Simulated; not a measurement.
**Vibrational response of TiB**

All numbers below come from DFT PBE, scalar-relativistic, plane waves, PAW. Cutoff 420 eV, 6×12×8 k-points (Γ-centred), Fermi-Dirac smearing of 0.15 eV. No spin polarisation. Phonons by linear response, acoustic sum rule imposed.

Equilibrium structure at this level:
```xyz
8
Lattice="6.1126 0.0000 0.0000 0.0000 3.0543 0.0000 0.0000 0.0000 4.5726" Properties=species:S:1:pos:R:3 pbc="T T T"
Ti    1.0841    0.7636    0.5606
Ti    5.0284    2.2907    4.0120
Ti    1.9721    2.2907    2.8469
Ti    4.1404    0.7636    1.7257
B     0.1808    0.7636    2.7354
B     5.9318    2.2907    1.8371
B     2.8755    2.2907    0.4491
B     3.2371    0.7636    4.1234
```

It was relaxed at this level from a cell as deposited in COD. In a metal, frequencies depend on the k mesh and the smearing, soft modes most.

Optical modes at Γ:
```csv
frequency (cm⁻¹),degeneracy
242,1
258,1
261,1
269,1
279,1
296,1
298,1
309,1
339,1
449,1
456,1
482,1
494,1
531,1
553,1
558,1
604,1
628,1
629,1
752,1
769,1
```

All 21 optical modes at Γ are real: no displacement of atoms at fixed cell lowers the energy to second order. Strains and modes at other wave vectors aren't tested by this run.

Cost: the PBE phonon run behind this took 30 min of wall time on one thread of Intel Xeon at 2.5 GHz (Skylake/Cascade Lake), with a peak memory of 2 GiB. Command: `dft run input.yaml --threads 1 --pin off --max-ram 2560MiB --backend cpu --events-out ev --progress --plain --runs-dir out`. The host was shared with other jobs. The program was a development build.
